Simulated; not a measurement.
Cell and atoms are relaxed with the symmetry kept. Start:

```
Fe Sb
1.0
     5.83280    0.00000    0.00000
     0.00000    6.53760    0.00000
     0.00000    0.00000    3.19730
Fe Sb
2 4
Cartesian
  0.0000 0.0000 0.0000
  2.9164 3.2688 1.5986
  1.0937 2.3398 0.0086
  4.7391 4.1978 0.0086
  1.8227 5.6086 1.6073
  4.0100 0.9290 1.6073
```

The calculation used DFT PBEsol, scalar-relativistic, plane waves, PAW.

Settings: cutoff 420 eV, Γ-centred mesh 6×6×12 on the computed 6-atom cell, Gaussian smearing of 0.10 eV; collinear spin from starting moments 0.93 0.93 0 0 0 0 μB.

Task: What does it relax to?

Result: The volume goes down by 1.03 Å³/atom to 19.29 Å³/atom, and the energy falls by 23.8 meV/atom. The cell ends with a moment of 0.00 μB (only this magnetic start was tried). Final structure:
```cif
data_structure
_symmetry_space_group_name_H-M 'Pnnm'
_symmetry_Int_Tables_number 58
_cell_length_a 5.7730
_cell_length_b 6.4298
_cell_length_c 3.1178
_cell_angle_alpha 90.000
_cell_angle_beta 90.000
_cell_angle_gamma 90.000
_cell_volume 115.73
loop_
_atom_site_label
_atom_site_type_symbol
_atom_site_symmetry_multiplicity
_atom_site_Wyckoff_symbol
_atom_site_fract_x
_atom_site_fract_y
_atom_site_fract_z
_atom_site_occupancy
Fe1 Fe 2 a 0.00000 0.00000 0.00000 1
Sb1 Sb 4 g 0.19086 0.35348 0.00000 1
```

Course of the relaxation (steps run on the plane waves of an earlier cell, and the basis is chosen afresh near the end, so energy and pressure can step there; trial steps that raised the energy were taken back; energies are free energies):

| step | E − E_final (meV/atom) | largest force component (eV/Å) | P (GPa) | V (Å³/atom) |
| --- | --- | --- | --- | --- |
| 1 | 23.8 | 0.318 | -5.36 | 20.32 |
| 2 | 13.6 | 0.331 | 3.53 | 18.74 |
| 3 | 0.0 | 0.021 | -0.30 | 19.34 |
| 4 | -0.4 | 0.014 | -0.07 | 19.30 |
| 5 | -0.4 | 0.002 | 0.00 | 19.29 |
| 6 | 0.0 | 0.002 | 0.00 | 19.29 |

Spin-orbit coupling is left out, which matters for the bands of heavy elements. Only parallel moments were tried here.

A run of the PBEsol cell relaxation behind this (6 atoms in its input) took 30 min on one thread of Arm Neoverse V1, with a peak memory of 1.2 GiB. The command was `dft run input.yaml --threads 1 --pin off --max-ram 2560MiB --backend cpu --events-out ev --progress --plain --runs-dir out`. The host was shared, so the time is rough. The program was a development build.
